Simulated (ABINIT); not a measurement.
SiC (Moissanite 3C):

```
Si C
1.0
     0.00000    2.17900    2.17900
     2.17900    0.00000    2.17900
     2.17900    2.17900    0.00000
Si C
1 1
Direct
  0.00000 0.00000 0.00000
  0.75000 0.75000 0.75000
```

Base run:

- Program: ABINIT 10.8.3 (patched build)
- Functional: revPBE
- Potentials or basis: JTH PAW PBE v2.0
- Cutoff: 626 eV
- k mesh: 10 × 10 × 10
- Occupations: fermi-dirac, width 0.05 eV
- Spin: no spin polarisation

Its results: band gap on the k mesh 1.37 eV, indirect (least direct gap 4.58 eV); pressure 5.1 GPa.

Q: After a change of settings the same cell gave: band gap on the k mesh 1.67 eV, indirect (least direct gap 5.01 eV); pressure 1.2 GPa. Which change was it?
A. functional from revPBE to SCAN
B. functional from revPBE to PBEsol
C. functional from revPBE to PW91
D. functional from revPBE to WC

A: A.

SCAN gives the wider gap, since meta-GGAs in the generalised Kohn-Sham scheme recover part of the derivative discontinuity.

Caveats: the PAW data sets were made with another functional, which shifts forces and pressure a little.

Runs at the PBE level aren't shown here.

Cost: 10 timed runs behind this (inputs of 2 atoms) took 8 to 36 s of wall time each (median 11 s), on one thread of Arm Neoverse V2. Of these: revPBE single point, 9 s; WC single point, 9.1 s; PW91 single point, 12 s; PBEsol single point, 12 s; SCAN single point, 29 s. This isn't a like-for-like benchmark. The hosts were shared, so the times are rough.
